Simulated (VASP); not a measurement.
# GaAs (Imm2) in VASP: a series of runs

One crystal, GaAs, is run at these levels: r2SCAN; tasks: single point.

Program: VASP 6.6.1. These are calculated values, not measurements. Logs are shortened: lines on timing, memory, paths and dates and some standing lists are left out, and cuts for length are marked.

**1. The structure**

It takes space group Imm2 (No. 44, orthorhombic). Conventional cell: a = 4.956 Å, b = 5.263 Å, c = 2.970 Å, α = 90.00°, β = 90.00°, γ = 90.00°. As (site symmetry mm2) is surrounded by 4 Ga at 2.67 to 2.69 Å and 2 As at 2.97 Å. Ga (site symmetry mm2) is surrounded by 4 As at 2.67 to 2.69 Å and 2 Ga at 2.97 Å.

Measurements of this composition are mostly on another form, of space group No. 216.

**2. Single point, r2SCAN**

INCAR reads:

```
ADDGRID  = F            
ALGO     = Normal         # electronic algorithm
EDIFF    = 1E-6           # SCF threshold, eV
ENCUT    = 400            # plane-wave cutoff, eV
ISIF     = 2              # what is computed and relaxed
ISMEAR   = 0              # smearing method
LASPH    = T              # aspherical terms in the spheres
LCHARG   = F              # write CHGCAR
LMIXTAU  = T            
LREAL    = F              # projectors in reciprocal space
LWAVE    = F              # write WAVECAR
METAGGA  = R2SCAN         # meta-GGA
NBANDS   = 16             # bands
NELM     = 100            # most SCF steps
PREC     = Accurate       # precision mode
SIGMA    = 0.5            # smearing width, eV
```

KPOINTS reads:

```
k-points
0
Gamma
  5 5 5
```

POSCAR reads:

```
GaAs
1.0
   -2.4780500000      2.6317040000      1.4848330000
    2.4780500000     -2.6317040000      1.4848330000
    2.4780500000      2.6317040000     -1.4848330000
As Ga
1 1
Direct
    0.9352960000      0.9226170000     -0.0160280000
    0.5929210000      0.1123900000      0.5106690000
```

Potentials or basis: VASP PAW PBE potentials, release 64 (As, Ga_d).

The run is started by

```sh
$ cat potpaw_PBE.64/As/POTCAR potpaw_PBE.64/Ga_d/POTCAR > POTCAR
$ mpirun -np 1 vasp_std > vasp.out
```

OUTCAR:

```text
EDIFF = 1E-6
   ENCUT = 400
   ISIF = 2
   ISMEAR = 0
   LASPH = T
   LREAL = F
   METAGGA = R2SCAN
   NELM = 100
   PREC = Accurate

 Found     63 irreducible k-points:

 Following reciprocal coordinates:
            Coordinates               Weight
  0.000000  0.000000  0.000000      1.000000
  0.200000  0.000000  0.000000      2.000000
  0.000000  0.200000 -0.200000      2.000000
  0.400000  0.000000  0.000000      2.000000
  0.000000  0.400000 -0.400000      2.000000
 -0.000000  0.200000  0.000000      2.000000
   k-points           NKPTS =     63   k-points in BZ     NKDIM =     63   number of bands    NBANDS=     16
   number of dos      NEDOS =    301   number of ions     NIONS =      2
   total plane-waves  NPLWV =  21952
   dimension x,y,z NGX =    28 NGY =   28 NGZ =   28
   dimension x,y,z NGXF=    56 NGYF=   56 NGZF=   56
   ions per type =               1   1
   NGX,Y,Z   is equivalent  to a cutoff of  11.91, 11.91, 11.91 a.u.
   NGXF,Y,Z  is equivalent  to a cutoff of  23.82, 23.82, 23.82 a.u.
 SYSTEM =  unknown system
   PREC   = accura    normal or accurate (medium, high low for compatibility)
   ISTART =      0    job   : 0-new  1-cont  2-samecut
   ICHARG =      2    charge: 1-file 2-atom 10-const
   ISPIN  =      1    spin polarized calculation?
   LNONCOLLINEAR =      F non collinear calculations
   LSORBIT =      F    spin-orbit coupling
   LASPH  =      T    aspherical Exc in radial PAW
   ENCUT  =  400.0 eV  29.40 Ry    5.42 a.u.   6.37  6.37  6.37*2*pi/ulx,y,z
   NELM   =    100;   NELMIN=  2; NELMDL= -5     # of ELM steps
   EDIFF  = 0.1E-05   stopping-criterion for ELM
   LREAL  =      F    real-space projection
   EDIFFG = 0.1E-04   stopping-criterion for IOM
   NSW    =      0    number of steps for IOM
   IBRION =     -1    ionic relax: 0-MD 1-quasi-New 2-CG
   NFREE  =      0    steps in history (QN), initial steepest desc. (CG)
   ISIF   =      2    stress and relaxation
   ISYM   =      2    0-nonsym 1-usesym 2-fastsym
   POTIM  = 0.5000    time-step for ionic-motion
   TEBEG  =    0.0;   TEEND  =   0.0 temperature during run
   PSTRESS=    0.0 pullay stress
   NELECT =      18.0000    total number of electrons
   NUPDOWN=      -1.0000    fix difference up-down
   EMIN   =  10.00;   EMAX   =-10.00  energy-range for DOS
   EFERMI =   0.00;   METHOD = LEGACY
   ISMEAR =     0;   SIGMA  =   0.50  broadening in eV -4-tet -1-fermi 0-gaus
   EFERMI_NEDOS =   21; number of points for ismear=-14 and -15
   IALGO  =     38    algorithm
   IMIX   =      4    mixing-type and parameters
     AMIX     =   0.40;   BMIX     =  1.00
     AMIX_MAG =   1.60;   BMIX_MAG =  1.00
  volume/ion in A,a.u.               =      19.37       130.69
  Fermi-wavevector in a.u.,A,eV,Ry     =   1.268053  2.396273 21.877605  1.607959
  Thomas-Fermi vector in A             =   2.401168
   LORBIT       =      0    0 simple, 1 ext, 2 COOP (PROOUT), +10 PAW based schemes
   METAGGA = R2SCAN    functional components
   LHFCALC =     F    Hartree Fock is set to
   AEXX    =    0.0000 exact exchange contribution
   IVDW    =     0    specifies the selected vdW correction
   LEPSILON=     F    determine dielectric tensor
   LRPA    =     F    only Hartree local field effects (RPA)
 non-spin polarized calculation
 Gauss-broadening in eV      SIGMA  =   0.50
  energy-cutoff  :      400.00
  volume of cell :       38.73
 maximum number of plane-waves:       720
 NGX is ok and might be reduce to    28
   NGX = 13   NGY = 13   NGZ = 13

 number of electron      18.0000001 magnetization

 Free energy of the ion-electron system (eV)
  ---------------------------------------------------
  ext. energy  EPLUGINS =         0.00000000
  ---------------------------------------------------
  free energy    TOTEN  =       -25.96396138 eV

  energy without entropy =      -25.83502046  energy(sigma->0) =      -25.89949092

 E-fermi :   5.4381     XC(G=0): -11.4359

 val. band max:        5.4294811758   @ k =   0.0000  -0.2000  -0.2000
 cond. band min:       5.4446430049   @ k =  -0.2000   0.4000  -0.0000
 fundamental gap:      0.0151618291
 Fermi energy:         5.4380880575

 k-point     1 :       0.0000    0.0000    0.0000
  band No.  band energies     occupation
      1     -10.1361      2.00000
      2      -9.9777      2.00000
      3      -9.9759      2.00000
      4      -9.9425      2.00000
      5      -9.9182      2.00000
      6      -8.5612      2.00000
[... 8 lines left out ...]
     15      16.6143      0.00000
     16      17.8278      0.00000

 k-point     2 :       0.2000    0.0000    0.0000
  band No.  band energies     occupation
      1     -10.0583      2.00000
      2      -9.9908      2.00000
      3      -9.9816      2.00000
      4      -9.9592      2.00000
      5      -9.9481      2.00000
      6      -7.7223      2.00000
[... 8 lines left out ...]
     15      15.0108      0.00000
     16      18.9409      0.00000

 k-point     3 :       0.0000    0.2000   -0.2000
  band No.  band energies     occupation
      1     -10.0588      2.00000
      2      -9.9900      2.00000
      3      -9.9814      2.00000
      4      -9.9594      2.00000
      5      -9.9483      2.00000
      6      -7.7233      2.00000
[... 8 lines left out ...]
     15      15.0240      0.00000
     16      18.9390      0.00000

 k-point     4 :       0.4000    0.0000    0.0000
  band No.  band energies     occupation
      1     -10.0558      2.00000
      2     -10.0231      2.00000
      3      -9.9928      2.00000
      4      -9.9306      2.00000
      5      -9.9104      2.00000
      6      -5.5210      2.00000
[... 8 lines left out ...]
     15      15.8705      0.00000
     16      19.8117      0.00000

 k-point     5 :       0.0000    0.4000   -0.4000
  band No.  band energies     occupation
      1     -10.0557      2.00000
      2     -10.0240      2.00000
      3      -9.9920      2.00000
      4      -9.9313      2.00000
      5      -9.9099      2.00000
      6      -5.5275      2.00000
[... 8 lines left out ...]
     15      15.8954      0.00000
     16      19.8452      0.00000

 k-point     6 :      -0.0000    0.2000    0.0000
  band No.  band energies     occupation
      1     -10.0568      2.00000
      2      -9.9995      2.00000
      3      -9.9729      2.00000
      4      -9.9700      2.00000
      5      -9.9409      2.00000
      6      -7.6887      2.00000
[... 8 lines left out ...]
     15      16.0839      0.00000
     16      16.1189      0.00000

 [... further k-points ...]
[... 5 lines left out ...]
  --------------------------------------------------------------------------------------
  -------------------------------------------------------------------------------------
  Total       -0.7844457     -1.1542185      0.7653088     -0.0148701      0.0017746      0.3942525
  in kB      -32.4480632    -47.7434606     31.6564773     -0.6150934      0.0734035     16.3079869
  external PRESSURE =     -16.1783488 kB  Pullay stress =       0.0000000 kB

 VOLUME and BASIS-vectors are now :
 -----------------------------------------------------------------------------
  energy-cutoff  :      400.00
  volume of cell :       38.73
      direct lattice vectors                 reciprocal lattice vectors
    -2.478050000  2.631704000  1.484833000     0.000000000  0.189990972  0.336738206
     2.478050000 -2.631704000  1.484833000     0.201771554  0.000000000  0.336738206
     2.478050000  2.631704000 -1.484833000     0.201771554  0.189990972  0.000000000

 POSITION                                       TOTAL-FORCE (eV/Angst)
 -----------------------------------------------------------------------------------
      2.40691      2.62289      1.29766         0.332605     -0.032356      0.048247
      0.07468      2.60855      0.28901        -0.332605      0.032356     -0.048247
 -----------------------------------------------------------------------------------
    total drift:                                0.001173     -0.003588      0.000564

  FREE ENERGIE OF THE ION-ELECTRON SYSTEM (eV)
  ---------------------------------------------------
  free  energy   TOTEN  =       -25.9639613762 eV

  energy  without entropy=      -25.8350204575  energy(sigma->0) =      -25.89949092
```

Run time: 82 s. Hardware: 1 thread of Intel Xeon 6975P-C (Granite Rapids), shared host; peak memory 0.18 GiB.

The run converged, but some of its settings lie outside the range that counts as converged, so its numbers aren't taken as properties of the crystal.

Results:

* Free energy: -25.9640 eV
* Pressure: -1.6 GPa
* Largest force: 0.338 eV/Å
* Band gap on the k mesh: none (metal or under the smearing width)

Caveat: the k mesh is coarse (spacing up to 0.49 Å⁻¹), so the values aren't converged; the PAW data sets were made with another functional, which shifts forces and pressure a little.

**3. Single point, r2SCAN**

Edit INCAR of step 2 so:

```diff
@@ -15,2 +15,2 @@
 PREC     = Accurate       # precision mode
-SIGMA    = 0.5            # smearing width, eV
+SIGMA    = 0.2            # smearing width, eV
```

KPOINTS is that of step 2.

POSCAR reads:

```
GaAs
1.0
   -2.4780500000      2.6317040000      1.4848330000
    2.4780500000     -2.6317040000      1.4848330000
    2.4780500000      2.6317040000     -1.4848330000
As Ga
1 1
Direct
    0.9524160000      0.9524160000      0.0000000000
    0.6020630000      0.1020630000      0.5000000000
```

Potentials or basis: VASP PAW PBE potentials, release 64 (As, Ga_d).

The run is started by

```sh
$ cat potpaw_PBE.64/As/POTCAR potpaw_PBE.64/Ga_d/POTCAR > POTCAR
$ mpirun -np 1 vasp_std > vasp.out
```

Wall time 41 s (1 thread of Intel Xeon 6975P-C (Granite Rapids), shared host); peak memory 0.17 GiB.

These settings aren't checked as converged: the numbers below hold their error.

What came out:

| Item | Value |
| --- | --- |
| Free energy | -25.9203 eV |
| Pressure | -2.8 GPa |
| Largest force | 0.046 eV/Å |
| Band gap on the k mesh | none (metal or under the smearing width) |

Caveat: the k mesh is coarse (spacing up to 0.49 Å⁻¹), so the values aren't converged; the PAW data sets were made with another functional, which shifts forces and pressure a little.

**4. Single point, r2SCAN**

INCAR is that of step 3.

KPOINTS is that of step 3.

POSCAR reads:

```
GaAs
1.0
   -2.4780500000      2.6317040000      1.4848330000
    2.4780500000     -2.6317040000      1.4848330000
    2.4780500000      2.6317040000     -1.4848330000
As Ga
1 1
Direct
    0.9352960000      0.9226170000     -0.0160280000
    0.5929210000      0.1123900000      0.5106690000
```

Potentials or basis: VASP PAW PBE potentials, release 64 (As, Ga_d).

The run is started by

```sh
$ cat potpaw_PBE.64/As/POTCAR potpaw_PBE.64/Ga_d/POTCAR > POTCAR
$ mpirun -np 1 vasp_std > vasp.out
```

OUTCAR:

```text
EDIFF = 1E-6
   ENCUT = 400
   ISIF = 2
   ISMEAR = 0
   LASPH = T
   LREAL = F
   METAGGA = R2SCAN
   NELM = 100
   PREC = Accurate

 Found     63 irreducible k-points:

 Following reciprocal coordinates:
            Coordinates               Weight
  0.000000  0.000000  0.000000      1.000000
  0.200000  0.000000  0.000000      2.000000
  0.000000  0.200000 -0.200000      2.000000
  0.400000  0.000000  0.000000      2.000000
  0.000000  0.400000 -0.400000      2.000000
 -0.000000  0.200000  0.000000      2.000000
   k-points           NKPTS =     63   k-points in BZ     NKDIM =     63   number of bands    NBANDS=     16
   number of dos      NEDOS =    301   number of ions     NIONS =      2
   total plane-waves  NPLWV =  21952
   dimension x,y,z NGX =    28 NGY =   28 NGZ =   28
   dimension x,y,z NGXF=    56 NGYF=   56 NGZF=   56
   ions per type =               1   1
   NGX,Y,Z   is equivalent  to a cutoff of  11.91, 11.91, 11.91 a.u.
   NGXF,Y,Z  is equivalent  to a cutoff of  23.82, 23.82, 23.82 a.u.
 SYSTEM =  unknown system
   PREC   = accura    normal or accurate (medium, high low for compatibility)
   ISTART =      0    job   : 0-new  1-cont  2-samecut
   ICHARG =      2    charge: 1-file 2-atom 10-const
   ISPIN  =      1    spin polarized calculation?
   LNONCOLLINEAR =      F non collinear calculations
[... 50 lines left out ...]
  free energy    TOTEN  =       -25.90014699 eV

  energy without entropy =      -25.86820572  energy(sigma->0) =      -25.88417635

 E-fermi :   5.4606     XC(G=0): -11.4370

 val. band max:        5.4516170297   @ k =  -0.2000   0.4000  -0.0000
 cond. band min:       5.4743457242   @ k =  -0.2000  -0.2000   0.2000
 fundamental gap:      0.0227286945
 Fermi energy:         5.4605540336

 k-point     1 :       0.0000    0.0000    0.0000
  band No.  band energies     occupation
      1     -10.1523      2.00000
      2      -9.9906      2.00000
      3      -9.9889      2.00000
      4      -9.9576      2.00000
      5      -9.9344      2.00000
      6      -8.5592      2.00000
[... 91 lines left out ...]
      3      -9.9872      2.00000
      4      -9.9844      2.00000
      5      -9.9557      2.00000
      6      -7.6865      2.00000
[... 8 lines left out ...]
     15      16.0824      0.00000
     16      16.1176      0.00000

 [... further k-points ...]
[... 5 lines left out ...]
  --------------------------------------------------------------------------------------
  -------------------------------------------------------------------------------------
  Total       -0.8937042     -1.3450398      0.7365476     -0.0238254     -0.0019168      0.4134380
  in kB      -36.9674671    -55.6366554     30.4667909     -0.9855206     -0.0792891     17.1015813
  external PRESSURE =     -20.7124439 kB  Pullay stress =       0.0000000 kB

 VOLUME and BASIS-vectors are now :
 -----------------------------------------------------------------------------
  energy-cutoff  :      400.00
  volume of cell :       38.73
      direct lattice vectors                 reciprocal lattice vectors
    -2.478050000  2.631704000  1.484833000     0.000000000  0.189990972  0.336738206
     2.478050000 -2.631704000  1.484833000     0.201771554  0.000000000  0.336738206
     2.478050000  2.631704000 -1.484833000     0.201771554  0.189990972  0.000000000

 POSITION                                       TOTAL-FORCE (eV/Angst)
 -----------------------------------------------------------------------------------
      2.40691      2.62289      1.29766         0.305926     -0.033206      0.066544
      0.07468      2.60855      0.28901        -0.305926      0.033206     -0.066544
 -----------------------------------------------------------------------------------
    total drift:                                0.001181     -0.003510      0.000559

  FREE ENERGIE OF THE ION-ELECTRON SYSTEM (eV)
  ---------------------------------------------------
  free  energy   TOTEN  =       -25.9001469878 eV

  energy  without entropy=      -25.8682057167  energy(sigma->0) =      -25.88417635
```

Run time: 80 s. Hardware: 1 thread of Intel Xeon 6975P-C (Granite Rapids), shared host; peak memory 0.18 GiB.

These settings aren't checked as converged: the numbers below hold their error.

What came out:

```
Free energy            : -25.9001 eV
Pressure               : -2.1 GPa
Largest force          : 0.315 eV/Å
Band gap on the k mesh : none (metal or under the smearing width)
```

Caveat: the k mesh is coarse (spacing up to 0.49 Å⁻¹), so the values aren't converged; the PAW data sets were made with another functional, which shifts forces and pressure a little.
